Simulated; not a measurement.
# InAs: a vibration from a frozen displacement

The calculation used DFT r2SCAN, scalar-relativistic, plane waves, PAW. The runs took a 500 eV cutoff, a Γ-centred 10×10×10 mesh and Gaussian smearing (0.03 eV). No spin polarisation. Energies are free energies at this smearing, counted from the undisturbed cell; pressure is positive in compression.

The starting cell (relaxed at this level):

```
In As
1.0
     0.00000    3.05509    3.05509
     3.05509    0.00000    3.05509
     3.05509    3.05509    0.00000
In As
1 1
Direct
  0.00000 0.00000 0.00000
  0.75000 0.75000 0.75000
```

Every As atom is moved by x along the Cartesian unit vector (0.577, 0.577, 0.577); the cell and all other atoms stay fixed. The cell's volume is 57.03 Å³; the moved atoms weigh 74.922 u together and the others 114.818 u.

| x (Å) | ΔE (meV/cell) | total force on the moved atoms along the move (eV/Å) | pressure (GPa) |
| --- | --- | --- | --- |
| -0.1000 | 32.67 | 0.6178 | 0.1654 |
| -0.0750 | 18.88 | 0.4829 | 0.0906 |
| -0.0500 | 8.63 | 0.3353 | 0.0292 |
| 0.0000 | 0.00 | 0.0000 | -0.0389 |
| 0.0250 | 2.36 | -0.1914 | -0.0225 |
| 0.0750 | 22.44 | -0.6230 | 0.1064 |
| 0.1000 | 41.01 | -0.8652 | 0.2188 |

What frequency belongs to this motion?

The force constant is k = −dF/dx = 7.339 eV/Å², from the parabola through x = -0.0500, 0 and 0.0250. In every cell the moved atoms swing against the rest, so the mass is μ = m₁m₂/(m₁ + m₂) = 45.338 u, and ν̃ = 521.5 cm⁻¹ × √(|k|/μ) = 210 cm⁻¹. Steps this long are already anharmonic: the energies of the same points give k = 7.120 eV/Å², so the harmonic k is uncertain by that gap or more. To first order in x, and within 1 %, the force on every atom lies along the move and, within each of the two groups, in proportion to the atom's mass, so this is itself a mode at the zone centre of this cell, taken without macroscopic field (the transverse frequency in a polar insulator).

How far does the harmonic law reach?

At x = -0.100 Å, kx²/2 = 36.70 meV against the computed 32.67 meV (-11.0 %): the well softens in this direction at large amplitude.

The gap closes along the scan, which can put kinks into the curve.

Cost: 7 runs of about 4.2 core-minutes in all, on Intel Xeon Processor @ 2.50GHz (Skylake/Cascade Lake) (shared hosts).

The well is lopsided rather than generally soft: at equal amplitude, moving As along positive x costs more energy than moving it the other way. Positive x drives As straight at one of its four In neighbours, compressing that bond against steep short-range repulsion, whereas negative x stretches it and spreads the compression over three oblique bonds. This cubic term largely cancels between opposite displacements, whose averaged forces and energies both stay close to the force constant from the forces, so the 210 cm⁻¹ is better supported than the mismatch between the two fits suggests.

The pressure rises for either sign of x, which means that the mode softens as the lattice expands, the usual behaviour of a bond-stretching optical mode in a zinc-blende semiconductor. The frequency lies slightly below the measured transverse-optical value, probably in part because the relaxed cell is somewhat too large. The longitudinal frequency would additionally require the Born effective charges and the electronic dielectric constant.
